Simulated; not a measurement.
ScPd$_{3}$: strain energy, fitted

ScPd$_{3}$, Pm-3m, a = 3.943 Å. The structure is a COD entry; whether it is the stable form wasn't checked. The program: PBEsol, PAW, 420 eV, Γ-centred 14×14×14 mesh on 4 atoms, Gaussian smearing 0.10 eV; no spin polarisation. Series: uniaxial strain along c, with a, b and atoms relaxed; x is the strain in per cent. y is the free energy over the unstrained cell, V0 = 15.324 Å³/atom.

```
x (%) y (meV/atom)
 -6.0             ?
 -4.0          9.01
 -2.0          2.22
  0.0          0.00
  2.0          2.31
  4.0          9.05
  6.0         20.29
```

Problem. Fit y = c2 x² + c3 x³ to the other rows, turn c2 into a modulus, and predict the missing energy.

Solution. Least squares on the rows shown. y = 0.56363 x² + 5.7442×10⁻⁵ x³. In eV per unit strain² c2 is 5.636; this is Young's modulus along the axis (E = ½ Y V0 ε²): 2 × 5.636 × 160.2 / (15.324) = 118 GPa. At x = -6.0 the fit asked for gives 20.28 meV/atom. The run gave 20.40 meV/atom, so the fit is 0.12 meV/atom too low, a small miss on the scale of the series.

Time and hardware: 7 of the runs behind this (inputs of 4 atoms) took 7.4 s to 3.3 min of wall time each (median 2.9 min), on one thread of Arm Neoverse V1 or Intel Xeon Platinum 8488C (Sapphire Rapids). The hosts were shared with other jobs. The program was a development build.
